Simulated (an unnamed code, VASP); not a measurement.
This is a calculation of CoO for the unnamed code.

input.yaml

```yaml
crystal:
  lattice:
    - [1.5054695445, 0.8691832468, 2.4399269062]
    - [-1.5054695445, 0.8691832468, 2.4399269062]
    - [0.0, -1.7383664936, 2.4399269062]
  atoms:
    - { symbol: Co, position: [0.0, 0.0, 0.0], spin: 2.0 }
    - { symbol: O, position: [0.5, 0.5, 0.5] }
hamiltonian:
  xc: pbe
  pseudopotentials: { kind: paw }
magnetization:
  spin_polarized: true
kpoints:
  mp_grid: { grid: [11, 11, 11] }
scf:
  occupations: { method: fermi_dirac, width: 0.05 }
output:
  forces: true
  stress: true
  eigenvalues: true
```

Potentials or basis: unnamed-code PAW.

Launch:

```bash
$ dft run input.yaml --threads 1 --pin off --max-ram 3584MiB --backend cpu --events-out ev --progress --plain --runs-dir out
```

Translate it to VASP 6.6.1. Potentials there: VASP PAW PBE potentials, release 64 (Co, O).

As run (the cutoff follows the program's own potentials):

Contents of INCAR:

```
PREC = Accurate
ENCUT = 520
EDIFF = 1E-6
ISMEAR = -1
SIGMA = 0.05
LREAL = False
LASPH = True
NELM = 150
ALGO = Normal
ISIF = 2
LWAVE = False
LCHARG = False
ISPIN = 2
MAGMOM = 3.5 0
LORBIT = 11
LMAXMIX = 4
GGA = PE
```

Contents of KPOINTS:

```
regular mesh
0
Gamma
  11 11 11
```

File POSCAR:

```
CoO
1.0
    1.5054695445      0.8691832468      2.4399269062
   -1.5054695445      0.8691832468      2.4399269062
    0.0000000000     -1.7383664936      2.4399269062
Co O
1 1
Direct
    0.0000000000      0.0000000000      0.0000000000
    0.5000000000      0.5000000000      0.5000000000
```

Potentials or basis: VASP PAW PBE potentials, release 64 (Co, O).

Run with:

```sh
$ cat potpaw_PBE.64/Co/POTCAR potpaw_PBE.64/O/POTCAR > POTCAR
$ mpirun -np 1 vasp_std > vasp.out
```

Both were run:

|  | VASP | unnamed code | unnamed code less VASP |
| --- | --- | --- | --- |
| gap on the k mesh at the Fermi level (eV) | none | none | - |
| pressure (GPa) | -0.8 | 0.0 | +0.76 |
| largest component of the traceless stress (GPa) | 0.26 | 0.30 | +0.032 |
| net moment per atom (μB) | 1.44 | 1.45 | +0.016 |
| size of the moment on the site where the two differ most (μB) | 2.54 | 2.47 | -0.062 |

Site moments also hang on the region over which each program counts them. A gap of «none» marks a metal or a gap that the smearing closes. The two sets of potentials don't hold the same shells in valence.

Caveats: a cell with one magnetic atom can't hold antiferromagnetic order, which such compounds often take; semilocal functionals often make such compounds metallic where correlation or magnetic order opens a gap, which also shifts bond lengths; the pressure holds a Pulay correction of +0.7 GPa for the finite cutoff (unnamed code). With open d or f shells a metallic result of PBE can be an artefact of self-interaction; +U or a hybrid may open a gap.

Cost of the runs:

|  | unnamed code | VASP |
| --- | --- | --- |
| wall time | 9.3 s | not given |
| run on | 1 thread | 1 core |
| processor | Intel Xeon at 2.3 GHz | Intel Xeon 6975P-C (Granite Rapids) |
| launch command | `dft run input.yaml --threads 1 --pin off --max-ram 3584MiB --backend cpu --events-out ev --progress --plain --runs-dir out` | `mpirun -np 1 vasp_std > vasp.out` |

Each run was timed once on a shared host, so it is rough. A run may also have computed things that aren't shown. The unnamed code was a development build.
